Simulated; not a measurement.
## Co$_{2}$Ge as a strained film

Level of theory: DFT PBEsol, scalar-relativistic, plane waves, PAW. Settings: 420 eV cutoff, 12×12×8 k-mesh, Gaussian smearing of 0.10 eV, no spin polarisation.

Reference structure (relaxed):

```yaml
crystal:
  lattice:
    - [3.94742, 0.00000, 0.00000]
    - [-1.97371, 3.41856, 0.00000]
    - [0.00000, 0.00000, 4.93151]
  atoms:
    - { symbol: Co, position: [0.66667, 0.33333, 0.25000] }
    - { symbol: Co, position: [0.00000, 0.00000, 0.50000] }
    - { symbol: Co, position: [0.00000, 0.00000, 0.00000] }
    - { symbol: Co, position: [0.33333, 0.66667, 0.75000] }
    - { symbol: Ge, position: [0.33333, 0.66667, 0.25000] }
    - { symbol: Ge, position: [0.66667, 0.33333, 0.75000] }
```

The a-b plane is strained alike in both directions, as on a substrate, while c and the atoms relax within the symmetry that the strain leaves. Stress is positive in compression; energies are free energies at the smearing used, per atom. In a metal the modulus and the response of c depend on the k mesh and the smearing, and in simple metals such as Al they can be off by tens of per cent.

| strain (%) | c (Å) | σ in plane (GPa) | ΔE (meV/atom) |
| --- | --- | --- | --- |
| -3.0 | 5.0203 | 19.58 | 38.43 |
| -2.0 | 4.9880 | 12.45 | 16.57 |
| -1.0 | 4.9586 | 5.92 | 4.02 |
| +0.0 | 4.9315 | 0.00 | 0.00 |
| +1.0 | 4.9061 | -5.33 | 3.77 |
| +2.0 | 4.8822 | -10.11 | 14.60 |
| +3.0 | 4.8594 | -14.34 | 31.81 |

Problem. Get the biaxial modulus twice, from the stresses and from the energies of the innermost pair.

Solution. From stress: M = −Δσ/Δε = (5.92 − (-5.33)) / 0.020 = 563 GPa. Two in-plane directions each store σε/2, so the energy density is Mε²: M = (mean ΔE)/(V ε²) = 3.89 meV / (11.091 Å³ × 0.010²) × 0.16022 GPa Å³/meV = 562 GPa. The two agree.

Problem. How well does Mε², with M from the stresses, predict the outermost points?

Solution. 35.1 meV predicted against 38.4 computed at -3.0 %; 35.1 meV predicted against 31.8 computed at +3.0 %. Compression costs more than stretching, the usual sign of bonds that stiffen as they shorten.

Problem. How does c respond, and up to what thickness can a film with 1 % or 2 % misfit stay coherent on a thick substrate?

Solution. c answers with ε_c = −0.53 ε. In an isotropic solid that ratio is 2ν/(1 − ν), so ν = r/(2 + r) = 0.21. A film of thickness h stores Mε²h per area, 56.3 mJ/m² per nm at 1 %. The Matthews–Blakeslee balance for pure edge misfit dislocations, h = b/(8πf(1 + ν)) × (ln(h/b) + 1), with b taken as the in-plane vector a = 3.95 Å, solved by iteration, gives 4.4 nm at f = 1 % and 1.5 nm at 2 %. This is an isotropic estimate in which the moduli cancel; the real Burgers vector, glide system, anisotropy and slow kinetics can shift it by a factor of a few, mostly upward.

Wall time of the runs with 6 atoms in the input, where recorded: PBEsol single point, 13 s; PBEsol cell relaxation (6 runs), 25 to 77 s each. They ran on one thread of Intel Xeon 6975P-C (Granite Rapids). Launch command: `dft run input.yaml --threads 1 --pin off --max-ram 2560MiB --backend cpu --events-out ev --progress --plain --runs-dir out`. The times give a sense of scale, and aren't a controlled comparison. The hosts were shared, and the program was a development build.
